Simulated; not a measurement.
The following input was run with an electronic-structure code.

```yaml
crystal:
  lattice:
    - [3.6530201934, 0.0, 0.0]
    - [0.0, 5.1661507011, 0.0]
    - [0.0, 0.0, 24.1325504834]
  atoms:
    - { symbol: Zr, position: [0.5, 0.5, 0.310783562] }
    - { symbol: S, position: [0.5, 0.0, 0.310783562] }
    - { symbol: Zr, position: [0.0, 0.0, 0.3864701372] }
    - { symbol: S, position: [0.0, 0.5, 0.3864701372] }
    - { symbol: Zr, position: [0.5, 0.5, 0.4621567124] }
    - { symbol: S, position: [0.5, 0.0, 0.4621567124] }
    - { symbol: Zr, position: [0.0, 0.0, 0.5378432876] }
    - { symbol: S, position: [0.0, 0.5, 0.5378432876] }
    - { symbol: Zr, position: [0.5, 0.5, 0.6135298628] }
    - { symbol: S, position: [0.5, 0.0, 0.6135298628] }
    - { symbol: Zr, position: [0.0, 0.0, 0.689216438] }
    - { symbol: S, position: [0.0, 0.5, 0.689216438] }
basis:
  ecutwfc: 420
kpoints:
  mp_grid: { grid: [2, 2, 1] }
hamiltonian:
  xc: pbesol
scf:
  occupations: { method: gaussian, width: 0.1 }
output:
  forces: true
  stress: true
  eigenvalues: true
efield:
  axis: 3
  dipole_correction: true
  ramp_width: 0.04
```

Run as
```bash
dft run input.yaml --threads 1 --pin off --max-ram 2560MiB --backend cpu --events-out ev --progress --plain --runs-dir out
```

Level of theory: DFT PBEsol, scalar-relativistic, plane waves, PAW.

Abridged output (final results; tables in files aren't shown):

```
SCF 1 converged in 11 iterations: F = -30095.697592 eV  dr2 = 3.52e-8
SCF converged after 11 iterations
Free energy (F): -30095.697592 eV
Harris-Foulkes:  -30095.697592 eV  (|F-HF|=2.54e-8)
Internal energy: -30095.600275 eV  (E = F + TS)
E sigma→0 (E₀):  -30095.648933 eV
Entropy (-TS):   -0.097317 eV (-8.110 meV/atom)
Fermi energy:    4.988616 eV
Dipole field:    D = -0.000052 V/Å  (p = -0.000131 e·Å, saw-weighted, corrected)
Work function:   Φ+ = 3.6713 eV   Φ− = 3.6700 eV
Levels:          The Fermi level and band energies are counted from a zero that moves with the ramp; work functions are not
--- Per-component energies (eV) ---
  E_band       = -1458.887228
  E_kinetic    = 2665.342107
  E_local      = -71650.313438  (includes V_loc(G=0)·N_el)
  E_nonlocal   = 657.081305
  E_hartree    = 34534.093630
  E_xc         = -1549.348571
  E_vxc        = -1679.802056  (∫ρ·V_xc dr)
  E_paw        = -20906.372072  (= ΣΔE_a)
  E_vpaw       = -519.360542  (= ΣTr[D̂ρ^β])
  E_aug_tail   = 0.000157  (compensation charges beyond the density's cutoff)
  E_efield     = 0.000000  (sawtooth field / dipole correction)
  E_vefield    = 0.000000  (∫n·V_field dr)
  E_ewald      = 26152.550590
  E_core_change = 1.366018  (= ΣΔE_core)
  E_smearing   = -0.097317  (= −TS)
--- Forces (eV/Å), atoms counted from 1 ---
  atom   1  Zr     0.00000000     0.00000000     1.14818126
  atom   2  S      0.00000000     0.00000000    -1.44782980
  atom   3  Zr     0.00000000     0.00000000    -0.38478038
  atom   4  S      0.00000000     0.00000000     0.07818948
  atom   5  Zr     0.00000000     0.00000000     0.54888045
  atom   6  S      0.00000000     0.00000000     0.10711803
  atom   7  Zr     0.00000000     0.00000000    -0.54887827
  atom   8  S      0.00000000     0.00000000    -0.10711324
  atom   9  Zr     0.00000000     0.00000000     0.38476121
  atom  10  S      0.00000000     0.00000000    -0.07821138
  atom  11  Zr     0.00000000     0.00000000    -1.14812803
  atom  12  S      0.00000000     0.00000000     1.44784758
--- Stress (GPa, compression-positive) ---
       -2.189914       0.000000       0.000000
        0.000000      -3.518327       0.000000
        0.000000       0.000000       1.132240
  P = ⅓ Tr σ = -1.5253 GPa (-15.253 kbar)
--- Band table (eV) ---
  k-point 0: bands = ["-45.1539", "-45.1319", "-44.9284", "-44.9284", "-44.6901", "-44.6898", "-23.3980", "-23.3408", "-23.2917", "-23.2902", "-23.2402", "-23.2240", "-23.0641", "-23.0608", "-23.0504", "-23.0460", "-22.9462", "-22.9461", "-22.8632", "-22.8612", "-22.7986", "-22.7970", "-22.7945", "-22.7737", "-10.9151", "-10.3229", "-10.0783", "-9.8908", "-8.8940", "-8.8423", "-2.1733", "-2.0516", "-1.4019", "-1.1014", "-0.9114", "-0.8091", "-0.7581", "-0.5607", "-0.5536", "-0.0501", "0.2246", "0.2424", "0.8640", "0.9862", "1.1056", "1.5019", "1.6478", "1.9841", "2.2721", "3.3634", "3.5210", "3.7630", "4.1767", "4.1949", "4.2261", "4.4359", "4.8401", "4.9288", "4.9890", "5.0175", "5.0562", " ...
  k-point 1: bands = ["-45.1425", "-45.1425", "-44.9278", "-44.9278", "-44.6905", "-44.6905", "-23.4302", "-23.4302", "-23.2545", "-23.2545", "-23.2532", "-23.2532", "-23.0705", "-23.0705", "-23.0615", "-23.0615", "-22.9391", "-22.9391", "-22.8782", "-22.8782", "-22.8069", "-22.8069", "-22.7514", "-22.7514", "-10.1848", "-10.1848", "-9.6980", "-9.6980", "-8.5274", "-8.5274", "-2.9800", "-2.9800", "-2.0960", "-2.0960", "-1.5149", "-1.5149", "-0.9783", "-0.9783", "-0.9739", "-0.9739", "-0.3645", "-0.3645", "-0.1471", "-0.1471", "0.6987", "0.6987", "1.3910", "1.3911", "2.7030", "2.7030", "4.2864", "4.2864", "5.0048", "5.0048", "5.2053", "5.2053", "5.8063", "5.8063", "6.0327", "6.0327", "6.1388" ...
  k-point 2: bands = ["-45.1317", "-45.1317", "-44.9184", "-44.9183", "-44.6796", "-44.6796", "-23.4820", "-23.4820", "-23.2829", "-23.2829", "-23.2646", "-23.2646", "-23.1184", "-23.1183", "-23.0465", "-23.0465", "-23.0128", "-23.0127", "-22.9723", "-22.9722", "-22.8993", "-22.8993", "-22.7354", "-22.7354", "-10.1511", "-10.1511", "-9.9163", "-9.9163", "-8.6639", "-8.6639", "-2.2214", "-2.2214", "-1.6819", "-1.6819", "-1.0362", "-1.0362", "-0.6541", "-0.6541", "-0.4970", "-0.4970", "-0.0902", "-0.0902", "0.4815", "0.4815", "0.8480", "0.8480", "1.1052", "1.1052", "1.9910", "1.9910", "3.2521", "3.2521", "4.6099", "4.6099", "5.1396", "5.1396", "5.7016", "5.7016", "5.9482", "5.9482", "6.3254",  ...
  k-point 3: bands = ["-45.1315", "-45.1315", "-44.9182", "-44.9182", "-44.6794", "-44.6794", "-23.5234", "-23.5234", "-23.2913", "-23.2913", "-23.2611", "-23.2611", "-23.1402", "-23.1402", "-23.0910", "-23.0910", "-23.0140", "-23.0140", "-22.9256", "-22.9256", "-22.8718", "-22.8718", "-22.7447", "-22.7447", "-9.7906", "-9.7906", "-9.5408", "-9.5408", "-8.2747", "-8.2747", "-3.0597", "-3.0597", "-2.1824", "-2.1824", "-1.3560", "-1.3560", "-1.2644", "-1.2644", "-1.1658", "-1.1657", "-1.1149", "-1.1149", "-0.3659", "-0.3658", "-0.1069", "-0.1069", "0.5524", "0.5524", "4.7787", "4.7787", "5.0545", "5.0545", "5.1831", "5.1831", "5.7670", "5.7670", "5.8371", "5.8371", "6.2388", "6.2388", "6.4713" ...
```

Self-consistency was reached.

It took 7.5 s on 1 thread of AMD EPYC 7R43 64-Core Processor (Zen 3) (shared host), peak memory 0.68 GiB.